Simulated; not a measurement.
## SnS: single point with HSE06 form with a typed share of exact exchange

SnS:

```
Sn S
1.0
     0.00000    3.26514    3.26514
     3.26514    0.00000    3.26514
     3.26514    3.26514    0.00000
Sn S
1 1
Direct
  0.00000 0.00000 0.00000
  0.25000 0.25000 0.25000
```

Measurements of this composition are mostly on another form, of space group No. 62.

* Program: an electronic-structure code
* Task: single point
* Functional: HSE06 form with a typed share of exact exchange
* Potentials or basis: built-in PAW
* Cutoff: 420 eV (not typed: the program's choice for these potentials)
* k mesh: 4 × 4 × 4
* Occupations: fermi-dirac, width 0.05 eV
* Spin: no spin polarisation

The pressure is -1.2 GPa and the band gap on the k mesh is 1.04 eV, indirect (least direct gap 1.72 eV).

Levels at points of the mesh, in eV from the valence-band top:
```
             k point  band 6  band 7  band 8  band 9  band 10  band 11  band 12  band 13  band 14
  (0.00, 0.00, 0.00)  -16.02   -5.73   -3.19   -3.19    -3.19     2.95     2.95     2.95     6.56
 (0.00, 0.00, -0.50)  -15.38   -8.53   -3.74   -3.74    -2.31     3.72     3.72     4.45     8.05
(0.00, -0.50, -0.50)  -15.16   -8.84   -4.52   -4.52    -0.68     1.04     6.10     6.10     6.82
```

Wall time 13 s on 2 threads of AMD EPYC 7R32 (Zen 2) (shared host), peak memory 0.8 GiB.

Caveat: spin-orbit coupling is left out, which moves the levels of the heavy elements; the PAW data sets come from PBE, with cores solved anew for the run's functional, which leaves a small shift of forces and pressure; the thresholds are loose for stress. A k mesh can miss the band edges.
